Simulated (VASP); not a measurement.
Runs of VASP 6.6.1 on GaP. Symmetry: P6_3mc, No. 186, hexagonal system. Conventional cell: a = 3.842 Å, b = 3.842 Å, c = 6.333 Å, α = 90.00°, β = 90.00°, γ = 120.00°. Ga (site symmetry 3m) has 4 P at 2.36 to 2.37 Å as nearest neighbours. P (site symmetry 3m) is surrounded by 4 Ga at 2.36 to 2.37 Å. Measurements of this composition are mostly on another form, of space group No. 216.

| task | level | cell | cutoff (eV) | gap on the mesh (eV) | pressure (GPa) | relaxed volume (Å³/atom) |
| --- | --- | --- | --- | --- | --- | --- |
| band structure | revTPSS | as given | 520 | 1.44 | 0.2 | - |
| relaxation of cell and atoms | revTPSS | relaxed | 600 | 1.44 | 0.0 | 20.20 |
| relaxation of cell and atoms | TPSS | relaxed | 600 | (a) | 0.0 | 20.54 |
| relaxation of cell and atoms | MS2 | relaxed | 600 | 1.82 | 0.0 | 20.10 |
| band structure | MS2 | as given | 520 | (b) | (c) | - |

Alike in all rows: potentials or basis VASP PAW PBE potentials, release 64 (Ga_d, P); no spin polarisation; k mesh 8 × 8 × 4; smearing fermi-dirac 0.05 eV.

Problem. Estimate the missing entries.

Solution. (a) 1.43; (b) 1.81; (c) -0.8.

Caveats: the PAW data sets were made with another functional, which shifts forces and pressure a little.

A k mesh can miss the band edges, and the runs leave out spin-orbit coupling on Ga.

Wall times with 4 atoms in the input: revTPSS cell relaxation, 6.6 min; MS2 band structure, 7.8 min; revTPSS band structure, 8.1 min; TPSS cell relaxation, 11 min; MS2 cell relaxation, 14 min. They ran on one MPI rank of AMD EPYC 9R45 (Zen 5). Launch command: `mpirun -np 1 vasp_std > vasp.out`. The times give a sense of scale, and aren't a controlled comparison. The hosts were shared with other jobs.
